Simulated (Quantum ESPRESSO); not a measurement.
# Ta2Se (P4/nmm) in Quantum ESPRESSO: settings compared

Aim: see how the results for Ta2Se move with the level of theory and the settings. Levels: LDA, r2SCAN. Tasks: single point, equation of state, band structure.

Everything below comes from runs of Quantum ESPRESSO 7.5. Logs are shortened: lines on timing, memory, paths and dates and some standing lists are left out, and cuts for length are marked.

**1. The crystal as given**

The structure is tetragonal, space group P4/nmm (No. 129). Conventional cell: a = 3.375 Å, b = 3.375 Å, c = 9.832 Å, α = 90.00°, β = 90.00°, γ = 90.00°. Ta (site symmetry 4mm) has 9 Ta at 2.83 to 3.17 Å and 1 Se at 2.84 Å as nearest neighbours. Around Ta (site symmetry 4mm) lie 4 Se at 2.67 Å and 4 Ta at 2.90 Å. Se (site symmetry 4mm) is surrounded by 5 Ta at 2.67 to 2.84 Å.

**2. Single point, LDA, 17.55 Å³/atom**

File pw.in:

```
&CONTROL
  calculation = 'scf'
  prefix = 'pwscf'
  outdir = './tmp'
  pseudo_dir = './pseudo'
  tprnfor = .true.
  tstress = .true.
  disk_io = 'nowf'
/
&SYSTEM
  ibrav = 0
  nat = 6
  ntyp = 2
  ecutwfc = 56
  ecutrho = 448
  nbnd = 43
  occupations = 'smearing'
  smearing = 'fd'
  degauss = 0.00367493
/
&ELECTRONS
  conv_thr = 1.2d-09
  electron_maxstep = 120
  mixing_beta = 0.5
/
ATOMIC_SPECIES
Ta   180.9479 ta_lda_v1.uspp.F.UPF
Se    78.9710 se_lda_v1.uspp.F.UPF
CELL_PARAMETERS angstrom
   3.3061031169    0.0000000000    0.0000000000
   0.0000000000    3.3061031169    0.0000000000
   0.0000000000    0.0000000000    9.6312906209
ATOMIC_POSITIONS crystal
Ta     0.0000000000    0.5000000000    0.9224000000
Ta     0.5000000000    0.0000000000    0.0776000000
Ta     0.0000000000    0.5000000000    0.2447000000
Ta     0.5000000000    0.0000000000    0.7553000000
Se     0.0000000000    0.5000000000    0.6335000000
Se     0.5000000000    0.0000000000    0.3665000000
K_POINTS automatic
8 8 3 0 0 0
```

Potentials or basis: GBRV 1.5 LDA.

Command:

```
> OMP_NUM_THREADS=1 mpirun -n 2 pw.x -nk 2 -in pw.in > pw.out
```

pw.out:

```text
This program is part of the open-source Quantum ESPRESSO suite
     for quantum simulation of materials; please cite
         "P. Giannozzi et al., J. Phys.:Condens. Matter 21 395502 (2009);
         "P. Giannozzi et al., J. Phys.:Condens. Matter 29 465901 (2017);
         "P. Giannozzi et al., J. Chem. Phys. 152 154105 (2020);
     in publications or presentations arising from this work. More details at

     Message from routine setup:
     using ibrav=0 with symmetry is DISCOURAGED, use correct ibrav instead

     K-points division:     npool     =       2
     Subspace diagonalization in iterative solution of the eigenvalue problem:
     a serial algorithm will be used

     G-vector sticks info
     --------------------
     sticks:   dense  smooth     PW     G-vecs:    dense   smooth      PW
     Sum        1389     697    213               113671    40143    6603

     Using Slab Decomposition

     bravais-lattice index     =            0
     lattice parameter (alat)  =       6.2476  a.u.
     unit-cell volume          =     710.4179 (a.u.)^3
     number of atoms/cell      =            6
     number of atomic types    =            2
     number of electrons       =        64.00
     number of Kohn-Sham states=           43
     kinetic-energy cutoff     =      56.0000  Ry
     charge density cutoff     =     448.0000  Ry
     scf convergence threshold =      1.2E-09
     mixing beta               =       0.5000
     number of iterations used =            8  plain     mixing
     Exchange-correlation= SLA  PZ   NOGX NOGC
                           (   1   1   0   0   0   0   0)

     celldm(1)=   6.247629  celldm(2)=   0.000000  celldm(3)=   0.000000
     celldm(4)=   0.000000  celldm(5)=   0.000000  celldm(6)=   0.000000

     crystal axes: (cart. coord. in units of alat)
               a(1) = (   1.000000   0.000000   0.000000 )
               a(2) = (   0.000000   1.000000   0.000000 )
               a(3) = (   0.000000   0.000000   2.913185 )

     reciprocal axes: (cart. coord. in units 2 pi/alat)
               b(1) = (  1.000000  0.000000  0.000000 )
               b(2) = (  0.000000  1.000000  0.000000 )
               b(3) = (  0.000000  0.000000  0.343267 )

     PseudoPot. # 1 for Ta read from file:
     ta_lda_v1.uspp.F.UPF
     Pseudo is Ultrasoft + core correction, Zval = 13.0
     Generated by new atomic code, or converted to UPF format
     Using radial grid of  921 points,  7 beta functions with:
                l(1) =   0
                l(2) =   0
                l(3) =   1
                l(4) =   1
                l(5) =   2
                l(6) =   2
                l(7) =   3
     Q(r) pseudized with  6 coefficients,  rinner =    1.300   1.300   1.300
[... 29 lines left out ...]
         4        Ta     tau(   4) = (   0.5000000   0.0000000   2.2003288  )
         5        Se     tau(   5) = (   0.0000000   0.5000000   1.8455028  )
         6        Se     tau(   6) = (   0.5000000   0.0000000   1.0676824  )

     number of k points=    30  Fermi-Dirac smearing, width (Ry)=  0.0037
                       cart. coord. in units 2pi/alat
        k(    1) = (   0.0000000   0.0000000   0.0000000), wk =   0.0104167
        k(    2) = (   0.0000000   0.0000000   0.1144223), wk =   0.0208333
        k(    3) = (   0.0000000   0.1250000   0.0000000), wk =   0.0416667
        k(    4) = (   0.0000000   0.1250000   0.1144223), wk =   0.0833333
        k(    5) = (   0.0000000   0.2500000   0.0000000), wk =   0.0416667
        k(    6) = (   0.0000000   0.2500000   0.1144223), wk =   0.0833333
[... 22 lines left out ...]
        k(   29) = (  -0.5000000  -0.5000000   0.0000000), wk =   0.0104167
        k(   30) = (  -0.5000000  -0.5000000   0.1144223), wk =   0.0208333

     Dense  grid:   113671 G-vectors     FFT dimensions: (  48,  48, 125)

     Smooth grid:    40143 G-vectors     FFT dimensions: (  30,  30,  90)

     Initial potential from superposition of free atoms

     starting charge      63.9963, renormalised to      64.0000

     negative rho (up, down):  3.659E-01 0.000E+00
     Starting wfcs are   60 randomized atomic wfcs

     Self-consistent Calculation

     iteration #  1     ecut=    56.00 Ry     beta= 0.50
     Davidson diagonalization with overlap
     ethr =  1.00E-02,  avg # of iterations =  2.0

     negative rho (up, down):  3.761E-01 0.000E+00
[... 94 lines left out ...]
     iteration # 12     ecut=    56.00 Ry     beta= 0.50
     Davidson diagonalization with overlap
     ethr =  2.98E-12,  avg # of iterations =  4.6

     negative rho (up, down):  3.864E-01 0.000E+00

     End of self-consistent calculation

          k = 0.0000 0.0000 0.0000 (  5075 PWs)   bands (ev):

   -51.4795 -51.4780 -50.6382 -50.4934 -18.0756 -18.0756 -18.0440 -18.0440
   -18.0162 -17.9519 -17.4475 -17.2299 -17.2299 -16.9498 -16.6784 -16.6784
     0.6669   1.3915   8.5999  10.8529  11.2147  12.2252  12.5556  13.2267
    13.5352  13.5352  14.1331  14.1331  15.3238  16.5648  16.8934  16.8934
    17.1935  17.1935  17.4452  18.1322  18.5576  18.8489  19.3025  19.4702
    19.4702  19.5506  20.5766
[... 237 lines left out ...]
   -51.4603 -51.4603 -50.5552 -50.5552 -18.3237 -18.3237 -18.2602 -18.2602
   -17.9152 -17.9152 -17.4677 -17.4677 -17.1596 -17.1596 -16.7256 -16.7256
     2.5049   2.5049   9.9018   9.9018  10.8668  10.8668  11.7565  11.7565
    13.5857  13.5857  14.3172  14.3172  14.8893  14.8893  15.9813  15.9813
    17.6037  17.6037  19.6336  19.6336  19.9450  19.9450  20.1561  20.1561
    20.8757  20.8759  21.1915

          k =-0.5000-0.5000 0.0000 (  4996 PWs)   bands (ev):

   -51.4591 -51.4591 -50.5540 -50.5540 -18.3474 -18.3474 -18.2752 -18.2752
   -17.8890 -17.8890 -17.4637 -17.4637 -17.2080 -17.2080 -16.7171 -16.7171
     2.5599   2.5599  10.0288  10.0288  10.8885  10.8885  11.5175  11.5175
    13.1299  13.1299  14.7086  14.7086  14.7218  14.7218  16.5720  16.5720
    18.1408  18.1408  19.7336  19.7336  20.2470  20.2470  20.5818  20.5818
    20.8910  20.8914  20.8914

          k =-0.5000-0.5000 0.1144 (  5012 PWs)   bands (ev):

   -51.4591 -51.4591 -50.5540 -50.5540 -18.3473 -18.3473 -18.2753 -18.2753
   -17.8890 -17.8890 -17.4637 -17.4637 -17.2080 -17.2080 -16.7171 -16.7171
     2.5609   2.5609  10.0314  10.0314  10.8836  10.8836  11.3729  11.3729
    13.4416  13.4416  14.7098  14.7098  14.7188  14.7188  16.6056  16.6056
    17.6995  17.6995  19.7664  19.7664  20.2470  20.2470  20.3410  20.3411
    20.6973  20.6973  21.2485

     the Fermi energy is    16.7721 ev

!    total energy              =    -654.27893066 Ry
     estimated scf accuracy    <          7.2E-11 Ry
     smearing contrib. (-TS)   =      -0.00190566 Ry
     internal energy E=F+TS    =    -654.27702500 Ry

     The total energy is F=E-TS. E is the sum of the following terms:
     one-electron contribution =    -194.23046109 Ry
     hartree contribution      =     128.83856028 Ry
     xc contribution           =    -227.41583713 Ry
     ewald contribution        =    -361.46928706 Ry

     convergence has been achieved in  12 iterations

     negative rho (up, down):  3.864E-01 0.000E+00

     Forces acting on atoms (cartesian axes, Ry/au):

     atom    1 type  1   force =     0.00000000    0.00000000    0.01092133
     atom    2 type  1   force =     0.00000000    0.00000000   -0.01092133
     atom    3 type  1   force =     0.00000000    0.00000000    0.00143002
     atom    4 type  1   force =     0.00000000    0.00000000   -0.00143002
     atom    5 type  2   force =     0.00000000    0.00000000   -0.01452993
     atom    6 type  2   force =     0.00000000    0.00000000    0.01452993

     Total force =     0.025785     Total SCF correction =     0.000060

     Computing stress (Cartesian axis) and pressure

     negative rho (up, down):  3.864E-01 0.000E+00
          total   stress  (Ry/bohr**3)                   (kbar)     P=       46.29
   0.00034090   0.00000000   0.00000000           50.15        0.00        0.00
   0.00000000   0.00034090   0.00000000            0.00       50.15        0.00
   0.00000000   0.00000000   0.00026221            0.00        0.00       38.57

=------------------------------------------------------------------------------=
   JOB DONE.
=------------------------------------------------------------------------------=
```

Wall time 88 s (2 MPI ranks of Arm Neoverse V2, shared host); peak memory 0.98 GiB.

What came out:

```
Free energy            : -8901.9183 eV
Pressure               : 4.6 GPa
Largest force          : 0.374 eV/Å
Band gap on the k mesh : none (metal or under the smearing width)
```

**3. Single point, LDA, 17.92 Å³/atom**

Changes to pw.in since step 2:

```diff
@@ -29,5 +29,5 @@
 CELL_PARAMETERS angstrom
-   3.3061031169    0.0000000000    0.0000000000
-   0.0000000000    3.3061031169    0.0000000000
-   0.0000000000    0.0000000000    9.6312906209
+   3.3293863003    0.0000000000    0.0000000000
+   0.0000000000    3.3293863003    0.0000000000
+   0.0000000000    0.0000000000    9.6991188459
 ATOMIC_POSITIONS crystal
```

Potentials or basis: GBRV 1.5 LDA.

Command:

```
> OMP_NUM_THREADS=1 mpirun -n 2 pw.x -nk 2 -in pw.in > pw.out
```

Run time: 90 s. Hardware: 2 MPI ranks of Arm Neoverse V2, shared host; peak memory 0.98 GiB.

The run converged. Its results:

```
Free energy            : -8901.9541 eV
Pressure               : 0.5 GPa
Largest force          : 0.245 eV/Å
Band gap on the k mesh : none (metal or under the smearing width)
```

**4. Single point, LDA, 18.29 Å³/atom**

Changes to pw.in since step 3:

```diff
@@ -29,5 +29,5 @@
 CELL_PARAMETERS angstrom
-   3.3293863003    0.0000000000    0.0000000000
-   0.0000000000    3.3293863003    0.0000000000
-   0.0000000000    0.0000000000    9.6991188459
+   3.3523483108    0.0000000000    0.0000000000
+   0.0000000000    3.3523483108    0.0000000000
+   0.0000000000    0.0000000000    9.7660114345
 ATOMIC_POSITIONS crystal
```

Command:

```
> OMP_NUM_THREADS=1 mpirun -n 2 pw.x -nk 2 -in pw.in > pw.out
```

Run time: 80 s. Hardware: 2 MPI ranks of Arm Neoverse V2, shared host; peak memory 1 GiB.

Results (log left out):

| Property | Result |
| --- | --- |
| Free energy | -8901.9346 eV |
| Pressure | -3.3 GPa |
| Largest force | 0.214 eV/Å |
| Band gap on the k mesh | none (metal or under the smearing width) |

**5. Single point, LDA, 18.67 Å³/atom**

Changes to pw.in since step 4:

```diff
@@ -29,5 +29,5 @@
 CELL_PARAMETERS angstrom
-   3.3523483108    0.0000000000    0.0000000000
-   0.0000000000    3.3523483108    0.0000000000
-   0.0000000000    0.0000000000    9.7660114345
+   3.3750000000    0.0000000000    0.0000000000
+   0.0000000000    3.3750000000    0.0000000000
+   0.0000000000    0.0000000000    9.8320000000
 ATOMIC_POSITIONS crystal
```

Command:

```
> OMP_NUM_THREADS=1 mpirun -n 2 pw.x -nk 2 -in pw.in > pw.out
```

Wall time 81 s (2 MPI ranks of Arm Neoverse V2, shared host); peak memory 1 GiB.

The run converged. Its results:

```yaml
Free_energy: -8901.8653 eV
Pressure: -6.7 GPa
Largest_force: 0.288 eV/Å
Band_gap_on_the_k_mesh: none (metal or under the smearing width)
```

[end of part 1 of 2]
